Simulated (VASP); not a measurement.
Crystal: TiO.

```xyz
6
Lattice="4.9891 0.0000 0.0000 -2.4945 4.3207 0.0000 0.0000 0.0000 2.8733" Properties=species:S:1:pos:R:3 pbc="T T T"
Ti   -0.0493    0.0452    0.0868
Ti   -0.0711    2.8341    1.4210
Ti    2.3370    1.3208    1.4143
O    -0.9892    1.5084    0.0258
O     1.8170    0.0342   -0.0294
O     1.6043    2.6048   -0.0518
```

The cell comes from a database or a generator and needn't be the stable form of this composition.

The cell isn't the ideal one: atoms moved at random, drawn with an rms of 0.15 Å.

- Program: VASP 6.6.1
- Task: relaxation of the atoms
- Functional: RPBE
- Potentials or basis: VASP PAW PBE potentials, release 54 (Ti_sv, O)
- Cutoff: 520 eV
- k mesh: 6 × 6 × 9
- Occupations: gaussian, width 0.1 eV
- Spin: no spin polarisation

At the start: pressure 17.7 GPa; volume 10.32 Å³/atom.

**Question.** Where does the relaxation end?

**Answer.** Over 11 steps the energy falls by 162.8 meV/atom; space group P-62m (No. 189, to 0.05 Å).

The path:
```
step  energy change (eV)  largest force (eV/Å)  pressure (GPa)
   1              0.0000                4.8905           17.74
   2             -0.6395                2.9552           11.01
   3             -0.7604                1.9829           10.66
   4             -0.9611                0.3451            8.27
   5             -0.9614                0.3496            8.30
   6             -0.9735                0.2104            8.33
   7             -0.9747                0.1831            8.37
   8             -0.9765                0.0415            8.40
   9             -0.9765                0.0399            8.40
  10             -0.9766                0.0101            8.40
  11             -0.9766                0.0089            8.40
```

Final structure:
```
Ti O
1.0
     4.98909    0.00000    0.00000
    -2.49454    4.32068    0.00000
     0.00000    0.00000    2.87331
Ti O
3 3
Direct
  0.98299 0.98872 0.99987
  0.31623 0.65528 0.49954
  0.64967 0.32201 0.49955
  0.98297 0.38329 0.99941
  0.37756 0.98867 0.99964
  0.58839 0.59405 0.99969
```

Caveat: the PAW data sets were made with another functional, which shifts forces and pressure a little.

The RPBE relaxation behind this (6 atoms in its input) took 19 min of wall time on one MPI rank of Intel Xeon 6975P-C (Granite Rapids). The host was shared, so the time is rough.
